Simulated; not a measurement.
**InRh under changes of volume**

One of the cells (16.323 Å³/atom); the others are scaled copies at fixed shape and fractional positions:

```xyz
2
Lattice="3.1960 0.0000 0.0000 0.0000 3.1960 0.0000 0.0000 0.0000 3.1960" Properties=species:S:1:pos:R:3 pbc="T T T"
In    1.5980    1.5980    1.5980
Rh    0.0000    0.0000    0.0000
```

| Item | Value |
| --- | --- |
| Program | unnamed code |
| Functional | PBE |
| Potentials or basis | built-in PAW |
| Cutoff | 420 eV (not typed: the program's choice for these potentials) |
| k mesh | 8 × 8 × 8 |
| Occupations | fermi-dirac, width 0.05 eV |
| Spin | no spin polarisation |

| volume (Å³/atom) | energy over the lowest point (meV/atom) | pressure (GPa) |
| --- | --- | --- |
| 15.343 | 88.31 | 19.5 |
| 15.670 | 53.80 | 14.6 |
| 15.996 | 28.69 | 10.2 |
| 16.323 | 11.93 | 6.3 |
| 16.649 | ? | ? |
| 16.976 | 0.00 | -0.2 |
| 17.302 | 3.20 | -2.9 |

Task: What does the run at 16.649 Å³/atom give?

Result: Energy over the lowest point 2.66 meV/atom; pressure 2.9 GPa.

Worked out: A Birch-Murnaghan fit of order 3 (a polynomial in V^(-2/3)) to the other rows has its minimum at 16.95 Å³/atom with B0 = V·E''(V) = 151 GPa and B' = 5.0. It gives 2.66 meV/atom at 16.649 Å³/atom, against the run's 2.66, and -dE/dV = 2.9 GPa, against 2.9.

Energies are extrapolated to zero smearing.

Cost: 7 timed runs behind this (PBE single point; inputs of 2 atoms) took 1.1 to 1.4 s of wall time each (median 1.2 s), on one thread of Intel Xeon at 2.3 GHz. Launch command: `dft run input.yaml --threads 1 --pin off --max-ram 3584MiB --backend cpu --events-out ev --progress --plain --runs-dir out`. The hosts were shared, so the times are rough. The program was a development build.
